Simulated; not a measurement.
Crystal: CrB2.

```
CELL_PARAMETERS angstrom
2.97000 0.00000 0.00000
-1.48500 2.57210 0.00000
0.00000 0.00000 3.07000
ATOMIC_POSITIONS crystal
Cr 0.00000 0.00000 0.00000
B 0.66667 0.33333 0.50000
B 0.33333 0.66667 0.50000
```

Base run:

```yaml
Program: an electronic-structure code
Functional: r2SCAN
Potentials_or_basis: built-in PAW
Cutoff: "500 eV (not typed: the program's choice for these potentials)"
k_mesh: 10 × 10 × 9
Occupations: fermi-dirac, width 0.05 eV
Spin: collinear spin, ferromagnetic start
Starting_moments: "[3.0, 0.0, 0.0] μB"
```

Its results: band gap on the k mesh none (metal or under the smearing width); pressure 1.4 GPa; net moment 2.02 μB per cell; site moments Cr +2.00; B -0.04 μB.

**Question.** The run is repeated on the same cell with these changes: functional from r2SCAN to PBE; cutoff from 500 eV (not typed: the program's choice for these potentials) to 420 eV (not typed: the program's choice for these potentials); occupations from fermi-dirac, width 0.05 eV to gaussian, width 0.018 eV. What comes out?

**Answer.** Band gap on the k mesh none (metal or under the smearing width); pressure -4.2 GPa; net moment 1.28 μB per cell; site moments Cr +1.21; B -0.01 μB.

Caveats: a cell with one magnetic atom can't hold antiferromagnetic order, which such compounds often take; the magnetic or orbital state may not be the lowest (some runs); the PAW data sets come from PBE, with cores solved anew for the run's functional, which leaves a small shift of forces and pressure (some runs).

Wall time of the runs with 3 atoms in the input: PBE single point, 2.1 s; r2SCAN band structure, 6.2 s. They ran on 2 threads of Intel Xeon Platinum 8488C (Sapphire Rapids). Launch command: `dft run input.yaml --threads 2 --pin off --max-ram 5632MiB --backend cpu --events-out ev --progress --plain --runs-dir out`. The times give a sense of scale, and aren't a controlled comparison. The hosts were shared with other jobs. The program was a development build.
